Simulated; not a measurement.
# CdTe (F-43m): volume and gaps against pressure

```yaml
crystal:
  lattice:
    - [3.27787, 3.27787, 0.00000]
    - [-3.27787, 3.27787, 0.00000]
    - [0.00000, 3.27787, 3.27787]
  atoms:
    - { symbol: Cd, position: [0.00000, 0.00000, 0.00000] }
    - { symbol: Te, position: [0.75000, 0.25000, 0.50000] }
```

This is the zero-pressure cell under r²SCAN. Cell and atoms are relaxed by PAW (default files of the program, cutoff 500 eV, stress met within about 0.05 GPa) at each pressure, in this structure whether or not another phase would take over; P is the pressure reached, less that of this cell. Levels come from r²SCAN, PAW on the program's default frozen-core files (fitted under PBE), scalar-relativistic; k mesh 6×6×6, fixed occupations, cutoff 500 eV. Conduction levels are in eV over the valence top (at Γ), at fixed fractional wave vectors. Zone-centre phonons come from finite displacements by PAW, without the LO-TO term.

```csv
P (GPa),V/V₀,Γ,L,T2 TO (cm⁻¹)
-2.02,1.0589,0.985,2.131,122.3
0.00,1.0000,1.167,2.203,136.3
1.95,?,?,?,?
3.92,0.9231,1.427,2.293,156.9
6.93,0.8806,1.583,2.340,169.8
9.93,0.8467,1.712,2.375,181.0
14.94,0.8020,1.889,2.418,197.1
```

Problem. Fit the third-order Birch-Murnaghan equation to the rows shown.

Solution. With f = [(V₀/V)^(2/3) − 1]/2, the normalised pressure F = P/[3f(1 + 2f)^(5/2)] is 39.5 GPa at f = -0.0187, 41.7 GPa at f = 0.0274, 42.3 GPa at f = 0.0442, 42.8 GPa at f = 0.0586, 43.5 GPa at f = 0.0792. The line F = B₀[1 + (3/2)(B′ − 4)f] gives B₀ = 40.4 GPa and B′ = 4.7.

Problem. What are the volume deformation potentials and pressure coefficients of these levels at zero pressure?

Solution. 

```csv
level,dE/dlnV (eV),dE/dP = −(dE/dlnV)/B₀ (meV/GPa),mean slope up to 3.9 GPa (meV/GPa)
Γ,-3.21,79.5,66.4
L,-1.21,29.9,23.0
```

dE/dlnV is the slope of a cubic fit in ln V at V₀. The last column is read from two rows and shows how the slope bends with pressure. A level that another band crosses inside the range is left out of the tables.

Problem. What mode Grüneisen parameters follow?

Solution. γ = −d ln ω/d ln V at V₀ from a quadratic fit in ln V: T2 1.83.

Problem. Fill the row at 1.95 GPa.

Solution. The fits give V/V₀ = 0.9573 and Γ = 1.308 eV. Computed: V/V₀ = 0.9577, Γ = 1.307, L = 2.253, T2 TO (cm⁻¹) = 147.3.

Caveats: no other phase was computed; many crystals of this kind change structure within this range, and rows or crossings beyond such a change describe a metastable lattice; frozen-core PAW files fitted under PBE, their cores solved anew for the functional of the run; no spin-orbit coupling on heavy atoms; semilocal gaps are low, and the spacing of valleys can be off by tenths of an eV; levels are read at fixed fractional k, so an edge that moves off these points is missed.

Timing: 21 timed runs behind this needed 3.7 to 54 s of wall time each (median 17 s), on one thread of Intel Xeon 6975P-C (Granite Rapids). For example: r2SCAN phonon run (7 runs), 15 to 19 s each; r2SCAN relaxation (7 runs, 2 atoms), 18 to 54 s each. Launch command: `dft run input.yaml --threads 1 --pin off --max-ram 3072MiB --backend cpu --events-out ev --progress --plain --runs-dir out`. The times give a sense of scale, and aren't a controlled comparison. The hosts were shared, and the program was a development build.
